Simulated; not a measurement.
Crystal: SrCo2As2.

```
CELL_PARAMETERS angstrom
-1.99076 1.99076 5.72436
1.99076 -1.99076 5.72436
1.99076 1.99076 -5.72436
ATOMIC_POSITIONS crystal
Sr 0.00000 0.00000 0.00000
As 0.64865 0.64865 0.00000
As 0.35135 0.35135 0.00000
Co 0.25000 0.75000 0.50000
Co 0.75000 0.25000 0.50000
```

The cell is a database's computed one.

```yaml
Program: an electronic-structure code
Task: relaxation of cell and atoms
Functional: PBEsol
Dispersion: D3(BJ)
Potentials_or_basis: built-in PAW
Cutoff: "420 eV (not typed: the program's choice for these potentials)"
k_mesh: 9 × 9 × 9
Occupations: fermi-dirac, width 0.05 eV
Spin: collinear spin, ferromagnetic start
Starting_moments: "[0.0, 0.0, 0.0, 2.0, 2.0] μB"
```

At the start: volume 18.15 Å³/atom.

Task: Where does the relaxation end?

Result: It ends after 7 steps and the volume is 16.57 Å³/atom (-8.7 %); space group I4/mmm (No. 139, to 0.05 Å); moment 0.89 μB per cell.

Step by step:
```tsv
step	energy change (eV)	largest force (eV/Å)	volume (Å³)
1	0.0000	0.2802	90.75
2	-0.1818	0.2973	81.92
3	-0.1899	0.0383	83.02
4	-0.1903	0.0062	82.81
5	-0.1903	0.0067	82.81
6	-0.1904	0.0021	82.86
7	-0.1884	0.0023	82.86
```

Final structure:
```
Sr As Co
1.0
    -1.93799    1.93799    5.51574
     1.93799   -1.93799    5.51574
     1.93799    1.93799   -5.51574
Sr As Co
1 2 2
Direct
  0.00000 0.00000 0.00000
  0.64066 0.64066 0.00000
  0.35934 0.35934 0.00000
  0.25000 0.75000 0.50000
  0.75000 0.25000 0.50000
```

Caveat: the plane-wave basis is chosen anew once the cell has moved, so the energies of steps on either side of that aren't comparable; the PAW data sets come from PBE, with cores solved anew for the run's functional, which leaves a small shift of forces and pressure.

Run time: the PBEsol+D3(BJ) cell relaxation behind this (5 atoms in its input) took 68 s of wall time on 2 threads of Intel Xeon 6975P-C (Granite Rapids), with a peak memory of 0.78 GiB. Launch command: `dft run input.yaml --threads 2 --pin off --max-ram 5632MiB --backend cpu --events-out ev --progress --plain --runs-dir out`. The host was shared, and the program was a development build.
